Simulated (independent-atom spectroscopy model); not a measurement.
**CaH₂O₂: neutron scattering length density**

Material: CaH₂O₂, density 2.246 g/cm³ (from a cell in the Crystallography Open Database). Calculated from tabulated bound coherent scattering lengths (real part) and cross sections, with absorption scaled as 1/v; nuclear scattering only.

Wavelength 10 Å, hydrogen as deuterium at the same cell volume (the density given is that of the natural compound).

```
Scattering length density                                : 5.41 × 10⁻⁶ Å⁻²
Critical q                                               : 0.0165 Å⁻¹
Absorption coefficient                                   : 0.0438 cm⁻¹
Incoherent coefficient                                   : 0.0758 cm⁻¹
N × coherent cross section (no crystal structure)        : 0.409 cm⁻¹
1/e length, absorption and incoherent                    : 83.6 mm
X-ray scattering length density at Cu Kα (rₑNΣf₁, Henke) : 19.8 × 10⁻⁶ Å⁻²
```
